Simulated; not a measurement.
Crystal: FeAgO2.

```
Ag Fe O
1.0
     1.51955    0.87731    6.19667
    -1.51955    0.87731    6.19667
     0.00000   -1.75463    6.19667
Ag Fe O
1 1 2
Direct
  0.00000 0.00000 0.00000
  0.50000 0.50000 0.50000
  0.88880 0.88880 0.88880
  0.11120 0.11120 0.11120
```

A run of the program on this cell left the log below. Logs are shortened: lines on timing, memory, paths and dates and some standing lists are left out, and cuts for length are marked.

```text
Warning: RAYON_NUM_THREADS=2 ignored (pool sized by the plan → 2); use --threads N
basis.fft_grid_basis auto: the FFT boxes are laid along the combinations [[1, 0, -1], [0, 1, -1], [0, 0, 1]] of the cell's own vectors, 3.039, 3.039 and 6.440 Å long. The dense box has 24×24×45 points. Along the cell's own vectors, as sized, it would have 45×45×45, 3.52 times as many. Of the 12 symmetry operations that the crystal satisfies within crystal.symmetry.tolerance (time reversal apart; of a slab, those that keep its plane) the dense box along the cell's own vectors carries 12, and the one as laid loses 8 of those. basis.fft_grid_basis: typed keeps the cell's own vectors: state it where this run's energies or levels are differenced outside the engine with another run's, or held beside a run that keeps those vectors.
Engine: dft, x86_64-unknown-linux-gnu
Pseudopotentials: kind: paw
Pseudopotential: Ag, paw, valence charge 19, recommended cutoff 420 eV (normal), Ag.paw
Pseudopotential: Fe, paw, valence charge 16, recommended cutoff 420 eV (normal), Fe.paw
Pseudopotential: O, paw, valence charge 6, recommended cutoff 420 eV (normal), O.paw
Functional definition: PBE
  parameter kappa = 0.804
  parameter beta = 0.06672455060314922
  exchange = pbe_x(kappa = kappa, mu = beta*pi^2/3)
  correlation = pbe_c(beta = beta)
Crystal: 4 atoms, lattice volume = 49.565 Å³
Basis set: ecut = 420 eV, 951 PW (Γ), FFT grids on a1−a3, a2−a3, a3, exchange–correlation on 48×48×90 points (8 copies of the dense FFT grid, shifted against one another)
Bands: 30, of which v1, the nominal top of the filled ones, is band 24 counted from 1 (23 counted from 0)
Symmetry: 12 space group operations
Space group: R-3m (ITA 166), of the structure as read, at distance tolerance 3.7e-5 Å
Magnetic group: BNS 166.97 (UNI 1327), of the structure as read, at distance tolerance 3.7e-5 Å
k-points: 116 of 1000
Non-local potential: Ag, projectors of the file, l = 0: 3, l = 1: 2, l = 2: 2, l = 3: 1
Non-local potential: Fe, projectors of the file, l = 0: 3, l = 1: 2, l = 2: 3, l = 3: 1
Non-local potential: O, projectors of the file, l = 0: 2, l = 1: 2, l = 2: 1
PAW form: soft (Blöchl's): semilocal exchange-correlation on the pseudo side does not see the compensation charge
PAW one-centre angular grid: Ag, 590 points (default); XC on 64 Gauss nodes
PAW one-centre angular grid: Fe, 590 points (default); XC on 64 Gauss nodes
PAW one-centre angular grid: O, 110 points (default); XC on 64 Gauss nodes
Initial density: superposition of atomic densities (chi_scale 0.1, normalization cell, long waves kept (reshape's long-wave potential 0.59 eV rms))
Starting moments: Σ|m| = 3 μB on 1 of 4 sites
Initial wavefunctions: pseudopotential atomic-orbital guess
Functional: x = pbe(κ = 0.804, μ = 0.2195149727645171), c = pbe(β = 0.06672455060314922)
SCF iter   1: F=—  HF=-13204.212723 eV  |F-HF|=—  |Δ(HF+E_count)|=         —  Δρ=5.43e-2 (↑5.43e-2 ↓4.18e-2)  dr2=3.90e0  dr2_m=2.38e-1  M=3.111 μB ∫|m|=3.126 μB  β_m=0.30  ethr=3.10e-3  ⟨swp⟩=5.6  Hψ=24301  notcnv=0
[... 100 lines left out ...]
SCF converged after 8 iterations
Magnetization: 4.8042 μB (25.9021 up, 21.0979 down)
Absolute magnetization: 4.8080 μB (∫|ρ↑−ρ↓|, with the PAW one-centre terms)
Spin contamination: 0.0168 ħ² per cell (⟨S²⟩ above its minimum at these occupations)
Per-site moments (μB) at R_I (Å): [(0.049506034927751984, 0.8643326089258992), (3.7263406314668592, 0.846737503517675), (0.3092948766047761, 0.8467375035176754), (0.3092948766047762, 0.846737503517675)]
Free energy (F): -13204.037718 eV
Harris-Foulkes:  -13204.037718 eV  (|F-HF|=0.00e0)
Internal energy: -13204.018557 eV  (E = F + TS)
E sigma→0 (E₀):  -13204.028138 eV
Entropy (-TS):   -0.019161 eV (-4.790 meV/atom)
Fermi energy:    11.471675 eV
--- Per-component energies (eV) ---
  E_band       = -653.166445
  E_kinetic    = 1210.086970
  E_local      = -5868.597957  (includes V_loc(G=0)·N_el)
  E_nonlocal   = 404.182988
  E_hartree    = 2475.256046
  E_xc         = -444.982762
  E_vxc        = -567.815608  (∫ρ·V_xc dr)
  E_paw        = -5585.497428  (= ΣΔE_a)
  E_vpaw       = -781.540638  (= ΣTr[D̂ρ^β])
  E_aug_tail   = 0.005654  (compensation charges beyond the density's cutoff)
  E_ewald      = -5394.472069
  E_smearing   = -0.019161  (= −TS)
  E_closure    = 0.000000  (closes the sum)
  Σ components = -13204.037718   (vs F -13204.037718, Δ=0.00e0)
--- Forces (eV/Å), atoms counted from 1 ---
  atom   1  Ag     0.00000000     0.00000000    -0.00000000
  atom   2  Fe     0.00000000     0.00000000    -0.00000000
  atom   3  O      0.00000000    -0.00000000     0.00074060
  atom   4  O      0.00000000     0.00000000    -0.00074060
  max |Σ_I F_I| component: 7.23e-19 eV/Å
--- Stress (GPa, compression-positive) ---
        0.009714       0.000000       0.000000
        0.000000       0.009714      -0.000000
        0.000000      -0.000000       0.009915
  P = ⅓ Tr σ = 0.0098 GPa (0.098 kbar)
--- Relaxed structure (4 steps of the walk, 4 accepted, 2 SCFs on fresh bases) ---
  F+E_penalty+E_count = -13204.03771781 eV   max|allowed force component| = 7.406e-4 eV/Å   (the final SCF, on the basis selected at the relaxed cell)
  cell:  # Å, volume = 50.9166 Å³
    - [1.5295151114696675, 0.8830659613197148, 6.282920484208281]
    - [-1.5295151114696675, 0.8830659613197148, 6.282920484208281]
    - [4.6959162572477936e-18, -1.766131922690126, 6.282920484201156]
  atoms:
    - { symbol: Ag, position: [-5.103157078688953e-21, -5.1031570786888994e-21, -5.103157078550676e-21] }
    - { symbol: Fe, position: [0.5, 0.5, 0.5000000000000001] }
    - { symbol: O, position: [0.8888334501722234, 0.8888334501722234, 0.8888334501722235] }
    - { symbol: O, position: [0.11116654982777684, 0.11116654982777684, 0.11116654982777685] }
```

Write the input and the command behind it.

Relaxation of cell and atoms with PBE, collinear spin, ferromagnetic start. The files as run (others can give the same):

input.yaml
```yaml
crystal:
  lattice:
    - [1.51955, 0.8773126015, 6.1966666667]
    - [-1.51955, 0.8773126015, 6.1966666667]
    - [0.0, -1.7546252031, 6.1966666667]
  atoms:
    - { symbol: Ag, position: [0.0, 0.0, 0.0] }
    - { symbol: Fe, position: [0.5, 0.5, 0.5], spin: 3.0 }
    - { symbol: O, position: [0.8888, 0.8888, 0.8888] }
    - { symbol: O, position: [0.1112, 0.1112, 0.1112] }
hamiltonian:
  xc: pbe
  pseudopotentials: { kind: paw }
magnetization:
  spin_polarized: true
kpoints:
  mp_grid: { grid: [10, 10, 10] }
scf:
  occupations: { method: fermi_dirac, width: 0.05 }
output:
  forces: true
  stress: true
relax:
  f_tol: 0.01
  max_steps: 40
  cell: { stress_tol: 0.05 }
```

Potentials or basis: built-in PAW.
Launch:
```bash
$ dft run input.yaml --threads 2 --pin off --max-ram 5632MiB --backend cpu --events-out ev --progress --plain --runs-dir out
```

Caveat: the plane-wave basis is chosen anew once the cell has moved, so the energies of steps on either side of that aren't comparable; the pressure holds a Pulay correction of +0.5 GPa for the finite cutoff; a cell with one magnetic atom can't hold antiferromagnetic order, which such compounds often take.

Run time: the PBE cell relaxation behind this (4 atoms in its input) took 64 s of wall time on 2 threads of Intel Xeon Platinum 8259CL (Skylake/Cascade Lake), with a peak memory of 0.61 GiB. The host was shared, so the time is rough. The program was a development build.
